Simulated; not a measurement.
The system is H.

```
CELL_PARAMETERS angstrom
-1.69153 1.69153 2.05847
1.69153 -1.69153 2.05847
1.69153 1.69153 -2.05847
ATOMIC_POSITIONS crystal
H 0.09014 0.09014 0.00000
H 0.90986 0.90986 0.00000
```

| Item | Value |
| --- | --- |
| Program | unnamed code |
| Task | relaxation of cell and atoms |
| Functional | revPBE |
| Potentials or basis | built-in PAW |
| Cutoff | 420 eV (not typed: the program's choice for these potentials) |
| k mesh | 11 × 11 × 11 |
| Occupations | fermi-dirac, width 0.05 eV |
| Spin | no spin polarisation |

At the start: volume 11.78 Å³/atom.

Question: How do energy, volume and symmetry change on relaxing?

Answer: It ends after 18 steps and the volume is 24.67 Å³/atom (+109.5 %); space group I4/mmm (No. 139, to 0.05 Å).

The path:
```csv
step,energy change (eV),largest force (eV/Å),volume (Å³)
1,0.0000,0.0791,23.56
2,-0.0066,0.0260,24.94
3,-0.0154,0.0800,28.77
4,-0.0152,0.0874,31.43
5,-0.0152,0.0058,31.56
6,-0.0320,0.0052,31.56
7,-0.0341,0.0425,35.30
8,-0.0333,0.0015,37.40
9,-0.0309,0.0297,39.75
10,-0.0307,0.0067,39.86
11,-0.0426,0.0068,39.86
12,-0.0413,0.0229,43.58
13,-0.0367,0.0545,48.26
14,-0.0334,0.0087,50.67
15,-0.0357,0.0190,49.03
16,-0.0354,0.0264,49.27
17,-0.0353,0.0009,49.35
18,-0.0458,0.0014,49.35
```

Final structure:
```yaml
crystal:
  lattice:
    - [-2.16700, 2.16700, 2.62726]
    - [2.16700, -2.16700, 2.62726]
    - [2.16700, 2.16700, -2.62726]
  atoms:
    - { symbol: H, position: [0.07113, 0.07113, 0.00000] }
    - { symbol: H, position: [0.92887, 0.92887, 0.00000] }
```

Caveat: the potentials were made for another functional, which shifts forces and pressure; the volume moved by over 15 %; the plane-wave basis is chosen anew once the cell has moved, so the energies of steps on either side of that aren't comparable.

Cost: the revPBE cell relaxation behind this (2 atoms in its input) needed 13 s (wall time) on 2 threads of Arm Neoverse V2, with a peak memory of 0.3 GiB. Command: `dft run input.yaml --threads 2 --pin off --max-ram 5632MiB --backend cpu --events-out ev --progress --plain --runs-dir out`. The host was shared, so the time is rough. The program was a development build.
